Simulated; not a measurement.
**TiAg under changes of volume**

One of the cells (17.144 Å³/atom); the others are scaled copies at fixed shape and fractional positions:

```
Ag Ti
1.0
     2.90381    0.00000    0.00000
     0.00000    2.90381    0.00000
     0.00000    0.00000    8.13270
Ag Ti
2 2
Cartesian
  1.4519 0.0000 5.0972
  0.0000 1.4519 3.0355
  1.4519 0.0000 0.9476
  0.0000 1.4519 7.1851
```

The cell comes from a database or a generator and needn't be the stable form of this composition.

- Program: an electronic-structure code
- Functional: PBEsol
- Potentials or basis: all-electron LAPW, scalar-relativistic
- Cutoff: 238 eV (chosen from the basis error)
- Basis error allowed: 0.001 eV/atom
- k mesh: 9 × 9 × 4
- Occupations: fermi-dirac, width 0.05 eV
- Spin: no spin polarisation

```tsv
volume (Å³/atom)	energy over the lowest point (meV/atom)	pressure (GPa)	largest force (eV/Å)
16.115	5.24	3.9	0.037
16.458	0.00	1.1	0.037
16.801	0.53	-1.5	0.082
17.144	?	?	?
17.487	16.41	-5.7	0.175
17.830	30.67	-7.5	0.220
18.173	48.55	-9.1	0.264
```

What does the run at 17.144 Å³/atom give?

Energy over the lowest point 6.18 meV/atom; pressure -3.7 GPa; largest force 0.129 eV/Å.

Worked out: A Birch-Murnaghan fit of order 3 (a polynomial in V^(-2/3)) to the other rows has its minimum at 16.59 Å³/atom with B0 = V·E''(V) = 124 GPa and B' = 4.7 at fixed shape and positions, which overstates the stiffness. It gives 6.19 meV/atom at 17.144 Å³/atom, against the run's 6.18, and -dE/dV = -3.7 GPa, against -3.7.

Energies are extrapolated to zero smearing.

Time and hardware: 7 timed runs behind this (PBEsol single point; inputs of 4 atoms) took 23 to 26 s of wall time each (median 24 s), on 2 threads of Arm Neoverse V1. Launch command: `dft run input.yaml --threads 2 --pin off --max-ram 8192MiB --backend cpu --events-out ev --progress --plain --runs-dir out`. The hosts were shared, and the program was a development build.
